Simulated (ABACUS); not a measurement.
# YRh (Pm-3m) in ABACUS: reference runs

How does YRh come out in PBE? The cell is run as given and disturbed.

All numbers are computed with ABACUS 3.10.1; they aren't measurements. Logs are shortened: lines on timing, memory, paths and dates and some standing lists are left out, and cuts for length are marked.

### Step 1. The structure

It takes space group Pm-3m (No. 221, cubic). Conventional cell: a = 3.407 Å, b = 3.407 Å, c = 3.407 Å, α = 90.00°, β = 90.00°, γ = 90.00°. Rh (site symmetry m-3m) is surrounded by 8 Y at 2.95 Å. Y (site symmetry m-3m) has 8 Rh at 2.95 Å as nearest neighbours.

### Step 2. Single point, PBE

INPUT reads:

```
INPUT_PARAMETERS
suffix              YRh
calculation         scf
basis_type          pw
pseudo_dir          ./
symmetry            1
dft_functional      pbe
ecutwfc             89
pseudo_rcut         10
nspin               1
nbands              18
ks_solver           dav
smearing_method     fd
smearing_sigma      0.00367493
scf_thr             1e-08
scf_nmax            100
mixing_type         broyden
mixing_beta         0.7
cal_force           1
cal_stress          1
out_chg             1
out_pot             2
out_elf             1
```

STRU reads:

```
ATOMIC_SPECIES
Rh 102.9055 Rh.upf
Y 88.9058 Y.upf

LATTICE_CONSTANT
1.8897261246

LATTICE_VECTORS
3.4070000000 0.0000000000 0.0000000000
0.0000000000 3.4070000000 0.0000000000
0.0000000000 0.0000000000 3.4070000000

ATOMIC_POSITIONS
Direct

Rh
0.0
1
0.0000000000 0.0000000000 0.0000000000 1 1 1

Y
0.0
1
0.5000000000 0.5000000000 0.5000000000 1 1 1
```

KPT reads:

```
K_POINTS
0
Gamma
8 8 8 0 0 0
```

Potentials or basis: PseudoDojo NC SR 0.4.1 PBE standard, plane waves.

Started as:

```console
OMP_NUM_THREADS=1 mpirun -np 4 abacus > log
```

running log:

```text
ABACUS v3.10.1

               Atomic-orbital Based Ab-initio Computation at UStc

 ------------------------------------------------------------------------------------

 READING GENERAL INFORMATION
                           global_out_dir = OUT.YRh/
                           global_in_card = INPUT
                               pseudo_dir = ./
                              orbital_dir =
                                    DSIZE = 4
                                    GSIZE = 1

 READING UNITCELL INFORMATION
                                    ntype = 2
                  lattice constant (Bohr) = 1.88973
              lattice constant (Angstrom) = 1

 READING ATOM TYPE 1
                               atom label = Rh
                      L=0, number of zeta = 1
                      L=1, number of zeta = 1
                      L=2, number of zeta = 1
             number of atom for this type = 1

 READING ATOM TYPE 2
                               atom label = Y
                      L=0, number of zeta = 1
                      L=1, number of zeta = 1
                      L=2, number of zeta = 1
             number of atom for this type = 1

                        TOTAL ATOM NUMBER = 2
DIRECT COORDINATES
    atom                   x                   y                   z     mag                  vx                  vy                  vz
taud_Rh1            0.0000000000        0.0000000000        0.0000000000  0.0000        0.0000000000        0.0000000000        0.0000000000
taud_Y1            0.5000000000        0.5000000000        0.5000000000  0.0000        0.0000000000        0.0000000000        0.0000000000

                          Volume (Bohr^3) = 266.878
                             Volume (A^3) = 39.5472

 Lattice vectors: (Cartesian coordinate: in unit of a_0)
               +3.407                  +0                  +0
                   +0              +3.407                  +0
                   +0                  +0              +3.407
 Reciprocal vectors: (Cartesian coordinate: in unit of 2 pi/a_0)
            +0.293513                  -0                  +0
                   -0           +0.293513                  -0
                   +0                  -0           +0.293513
 The esolver type has been set to : ksdft_pw

                PAO radial cut off (Bohr) = 10

 Read in pseudopotential file is Rh.upf
                     pseudopotential type = NC
          exchange-correlation functional = PBE
                 nonlocal core correction = 1
                        valence electrons = 17
                                     lmax = 2
                           number of zeta = 4
                     number of projectors = 6
                           L of projector = 0
[... 5 lines left out ...]
                PAO radial cut off (Bohr) = 10

 Read in pseudopotential file is Y.upf
                     pseudopotential type = NC
          exchange-correlation functional = PBE
                 nonlocal core correction = 1
                        valence electrons = 11
                                     lmax = 2
                           number of zeta = 4
                     number of projectors = 6
                           L of projector = 0
                           L of projector = 0
                           L of projector = 1
                           L of projector = 1
                           L of projector = 2
                           L of projector = 2
     initial pseudo atomic orbital number = 20

 SETUP THE ELECTRONS NUMBER
            electron number of element Rh = 17
      total electron number of element Rh = 17
             electron number of element Y = 11
       total electron number of element Y = 11
            AUTOSET number of electrons:  = 28
                           occupied bands = 14
                                   NBANDS = 18
                                   NLOCAL = 18

%%%%%%%%%%%%%%%%%%%%%%%%%%%%%%%%%%%%%%%%%%%%%%%%%%%%%%%%%%%%%%%%%%%%%%%%%%%%%%%%%%%%%%%%%%%%%%%%%%%%%%%%%%
 Warning: the number of valence electrons in pseudopotential > 9 for Rh: [Kr] 4d8 5s1
 Warning: the number of valence electrons in pseudopotential > 3 for Y: [Kr] 4d1 5s2
 Pseudopotentials with additional electrons can yield (more) accurate outcomes, but may be less efficient.
 If you're confident that your chosen pseudopotential is appropriate, you can safely ignore this warning.
%%%%%%%%%%%%%%%%%%%%%%%%%%%%%%%%%%%%%%%%%%%%%%%%%%%%%%%%%%%%%%%%%%%%%%%%%%%%%%%%%%%%%%%%%%%%%%%%%%%%%%%%%%

 SETUP THE PLANE WAVE BASIS
 energy cutoff for charge/potential (unit:Ry) = 356
            fft grid for charge/potential = [ 40, 40, 40 ]
                        fft grid division = [ 1, 1, 1 ]
        big fft grid for charge/potential = [ 40, 40, 40 ]
                                     nbxx = 16000
                                     nrxx = 16000

 SETUP PLANE WAVES FOR CHARGE/POTENTIAL
                    number of plane waves = 30215
                         number of sticks = 1185

 PARALLEL PW FOR CHARGE/POTENTIAL
[... 55 lines left out ...]
                                    ibrav = 1
                       right hand lattice = 1
(for k-lattice: )
                             BRAVAIS TYPE = 1
                     BRAVAIS LATTICE NAME = 01. Cubic P (simple)
                                    ibrav = 1
                       right hand lattice = 1
                        ROTATION MATRICES = 48
                               nkstot_ibz = 35
K-POINTS REDUCTION ACCORDING TO SYMMETRY
     IBZ    DIRECT_X    DIRECT_Y    DIRECT_Z  WEIGHT  ibz2bz
       1  0.00000000  0.00000000  0.00000000  0.0020       0
       2  0.12500000  0.00000000  0.00000000  0.0117       1
       3  0.25000000  0.00000000  0.00000000  0.0117       2
       4  0.37500000  0.00000000  0.00000000  0.0117       3
       5  0.50000000  0.00000000  0.00000000  0.0059       4
       6  0.12500000  0.12500000  0.00000000  0.0234       9
[... 22 lines left out ...]
      29  0.37500000  0.37500000  0.25000000  0.0469     155
      30  0.50000000  0.37500000  0.25000000  0.0469     156
[... 5 further k points ...]

                               nkstot now = 35
[... K-POINTS DIRECT COORDINATES: 35 rows ...]

           k-point number in this process = 35
       minimum distributed K point number = 35
[... stars of the k points ...]

[... K-POINTS CARTESIAN COORDINATES: 35 rows ...]

[... K-POINTS DIRECT COORDINATES: 35 rows ...]

 SETUP PLANE WAVES FOR WAVE FUNCTIONS
     energy cutoff for wavefunc (unit:Ry) = 89
              fft grid for wave functions = [ 40, 40, 40 ]
                    number of plane waves = 4945
                         number of sticks = 349

 PARALLEL PW FOR WAVE FUNCTIONS
     PROC   COLUMNS(POT)             PW
        1             88           1238
        2             87           1235
        3             87           1235
        4             87           1237
 --------------- sum -------------------
        4            349           4945

 SETUP NONLOCAL PSEUDOPOTENTIALS IN PLANE WAVE BASIS
 Rh non-local projectors:
 projector 1 L=0
 projector 2 L=0
 projector 3 L=1
 projector 4 L=1
 projector 5 L=2
 projector 6 L=2
 Y non-local projectors:
 projector 1 L=0
 projector 2 L=0
 projector 3 L=1
 projector 4 L=1
 projector 5 L=2
 projector 6 L=2
      TOTAL NUMBER OF NONLOCAL PROJECTORS = 36

 Init Non-Local PseudoPotential table :
 Init Non-Local-Pseudopotential done.

                                     npwx = 972

 Make real space PAO into reciprocal space.
       max mesh points in Pseudopotential = 1001
     dq(describe PAO in reciprocal space) = 0.01
                                    max q = 1136

 number of pseudo atomic orbitals for Rh is 4
WARNING: norm of atomic wavefunction # 3 of atomic type Rh is 0.999998, renormalized
WARNING: norm of atomic wavefunction # 4 of atomic type Rh is 0.999701, renormalized

 number of pseudo atomic orbitals for Y is 4
WARNING: norm of atomic wavefunction # 3 of atomic type Y is 0.999549, renormalized
WARNING: norm of atomic wavefunction # 4 of atomic type Y is 0.999108, renormalized

 -------------------------------------------
 SELF-CONSISTENT
 -------------------------------------------
                                 init_chg = atomic

 PW ALGORITHM --------------- ION=   1  ELEC=   1--------------------------------
 Notice: Threshold on eigenvalues was too large.
 hsover_error=0.28 > DRHO=0.163136
 Origin diag ethr = 0.01
 New diag ethr = 0.000582629

 Density error is 0.166539955767
                          Error Threshold = 0.000582628994466
----------------------------------------------------------
     Energy           Rydberg                 eV
----------------------------------------------------------
 E_KohnSham     -316.2097472056      -4302.2543251353
 E_Harris       -321.4682446677      -4373.7998535394
 E_Fermi        1.2049114218         16.3936609213
----------------------------------------------------------
[... 87 lines left out ...]
 Density error is 1.49266314817e-10
                          Error Threshold = 4.73553794167e-11
----------------------------------------------------------
     Energy           Rydberg                 eV
----------------------------------------------------------
 E_KohnSham     -316.2941587383      -4303.4028029580
 E_KS(sigma->0) -316.2935738106      -4303.3948446073
 E_Harris       -316.2941062891      -4303.4020893490
 E_band         -17.0787189849       -232.3678927355
 E_one_elec     -98.7823148792       -1344.0023439875
 E_Hartree      63.6741898575        866.3317975957
 E_xc           -53.9173052777       -733.5825725828
 E_Ewald        -227.2675585833      -3092.1337672820
 E_entropy(-TS) -0.0011698556        -0.0159167015
 E_descf        0.0000000000         0.0000000000
 E_exx          0.0000000000         0.0000000000
 E_Fermi        1.1683752517         15.8965608255
----------------------------------------------------------

 charge density convergence is achieved
 final etot is -4303.402803 eV
 EFERMI = 15.896560826 eV
The vacuum level is 10.560445602 eV

 STATE ENERGY(eV) AND OCCUPATIONS    NSPIN == 1
 1/35 kpoint (Cartesian) = 0.0000 0.0000 0.0000 (957 pws)
       1       -62.1358     0.00390625
       2       -30.0403     0.00390625
       3       -30.0403     0.00390625
       4       -30.0403     0.00390625
       5       -26.2366     0.00390625
       6       -6.05524     0.00390625
[... 98 lines left out ...]
       5       -26.2209      0.0468750
       6       -6.14431      0.0468750
[... 10 lines left out ...]
      17        19.8871    1.02285e-36
      18        20.2513    7.02068e-40

[... levels at 29 further k points ...]

------------------------------------------------------------------------------------------
 TOTAL-FORCE (eV/Angstrom)
------------------------------------------------------------------------------------------
                       Rh1         0.0000000000         0.0000000000         0.0000000000
                        Y1         0.0000000000         0.0000000000         0.0000000000
------------------------------------------------------------------------------------------

----------------------------------------------------------------
 TOTAL-STRESS (KBAR)
----------------------------------------------------------------
        29.2977039340        -0.0000000000         0.0000000000
         0.0000000000        29.2977039340         0.0000000000
         0.0000000000         0.0000000000        29.2977039340
----------------------------------------------------------------
 TOTAL-PRESSURE: 29.297704 KBAR

 --------------------------------------------
 !FINAL_ETOT_IS -4303.4028029580285875 eV
 --------------------------------------------
```

Wall time 11 s (4 MPI ranks of Intel Xeon Platinum 8488C (Sapphire Rapids), shared host); peak memory 0.28 GiB.

What came out:

| Quantity | Value |
| --- | --- |
| Free energy | -4303.4028 eV |
| Pressure | 2.9 GPa |
| Band gap on the k mesh | none (metal or under the smearing width) |

### Step 3. Single point, PBE (atoms moved at random, drawn with an rms of 0.05 Å)

INPUT, as its differences from that of step 2:

```diff
@@ -20,4 +20,2 @@
 cal_stress          1
-out_chg             1
-out_pot             2
-out_elf             1
+kpar                4
```

STRU, as its differences from that of step 2:

```diff
@@ -18,3 +18,3 @@
 1
-0.0000000000 0.0000000000 0.0000000000 1 1 1
+-0.0038870000 -0.0131180000 0.0074180000 1 1 1
 
@@ -23,2 +23,2 @@
 1
-0.5000000000 0.5000000000 0.5000000000 1 1 1
+0.4932660000 0.4926920000 0.4922550000 1 1 1
```

KPT is that of step 2.

Potentials or basis: PseudoDojo NC SR 0.4.1 PBE standard, plane waves.

Started as:

```console
OMP_NUM_THREADS=1 mpirun -np 4 abacus > log
```

Wall time 50 s (4 MPI ranks of Intel Xeon Platinum 8488C (Sapphire Rapids), shared host); peak memory 0.68 GiB.

It converged, with:

```
Free energy            : -4303.3968 eV
Pressure               : 3.0 GPa
Largest force          : 0.212 eV/Å
Band gap on the k mesh : none (metal or under the smearing width)
```

Forces in eV/Å, atoms in the order of the input:
```
Rh  -0.037  0.075 -0.195
Y    0.037 -0.075  0.195
```

Stress tensor (GPa, compression positive):
```
 3.05 -0.01  0.02
-0.01  3.04 -0.03
 0.02 -0.03  2.93
```

Levels at points of the mesh, in eV from the Fermi level:
```
           k point  band 11  band 12  band 13  band 14  band 15  band 16  band 17  band 18
(0.00, 0.00, 0.00)    -3.88    -1.67    -1.66    -1.66     2.22     2.24     5.92     5.92
(0.50, 0.00, 0.00)    -2.43    -1.82    -1.81    -1.33     0.44     0.45     2.38     2.38
(0.00, 0.50, 0.00)    -2.43    -1.82    -1.81    -1.33     0.44     0.44     2.37     2.38
(0.50, 0.50, 0.00)    -2.61    -2.61    -0.67     0.25     1.82     1.82     2.91     5.37
(0.00, 0.00, 0.50)    -2.43    -1.81    -1.80    -1.33     0.44     0.44     2.37     2.37
(0.50, 0.00, 0.50)    -2.62    -2.62    -0.67     0.25     1.81     1.83     2.93     5.39
(0.00, 0.50, 0.50)    -2.62    -2.62    -0.67     0.25     1.81     1.82     2.94     5.39
(0.50, 0.50, 0.50)    -2.42    -0.99    -0.98    -0.98    -0.63    -0.63     5.04     6.87
```
